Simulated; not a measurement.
# A series in volume per atom on TiRh3

All results are calculated. Kohn-Sham gap and band edges on the k mesh of a periodic cell at fixed atoms; k points in fractions of the reciprocal cell vectors; the gap counts as zero where a band crosses the Fermi level or it is under half the smearing width; plane waves with PAW datasets, Gamma-centred k mesh.

Cell of the first row (space group Pm-3m, No. 221):
```
cell vectors (Å)
   3.6878     0.0000     0.0000
   0.0000     3.6878     0.0000
   0.0000     0.0000     3.6878
atoms (fractions of the cell vectors)
Ti  0.00000  0.00000  0.00000
Rh  0.00000  0.50000  0.50000
Rh  0.50000  0.00000  0.50000
Rh  0.50000  0.50000  0.00000
```

Settings of every row: functional PBE; dispersion none; spin none; wave cutoff 420 eV; k mesh 12x12x12; occupations gaussian; smearing width 0.1 eV.

| row | volume per atom (Å³) | smearing entropy term (meV/atom) |
| --- | --- | --- |
| 1 | 12.539 | -3.74 |
| 2 | 12.966 | -3.97 |
| 3 | 13.394 | ? |
| 4 | 13.821 | -4.43 |
| 5 | 14.249 | -4.67 |
| 6 | 14.676 | -4.91 |
| 7 | 15.104 | -5.15 |
| 8 | 15.674 | -5.48 |

Question: what smearing entropy term should row 3 give?

Worked fit of smearing entropy term. Take t = volume per atom − 14, in Å³. The shown rows have t = -1.461, -1.034, -0.179, 0.249, 0.676, 1.104, 1.674. Least squares give smearing entropy term = −4.531 − 0.5529 × t − 0.0083 × t² meV/atom; a straight line predicts inner rows, each left out in turn, worse (root mean square 0.0078 against 0.0024 meV/atom). All shown rows lie on it to the printed digit. The withheld row has t = -0.606, so the fit gives −4.531 − 0.5529 × (-0.606) − 0.0083 × (-0.606)² = -4.20 meV/atom.

The calculation gave -4.2 meV/atom. The fit meets it to the printed digit.

Run times: 8 timed runs behind this (PBE single point; inputs of 4 atoms) took 7.2 to 52 s of wall time each (median 8.7 s), on one thread of Intel Xeon Platinum 8259CL (Skylake/Cascade Lake). Launch command: `dft run input.yaml --threads 1 --pin off --max-ram 2560MiB --backend cpu --events-out ev --progress --plain --runs-dir out`. The hosts were shared, and the program was a development build.
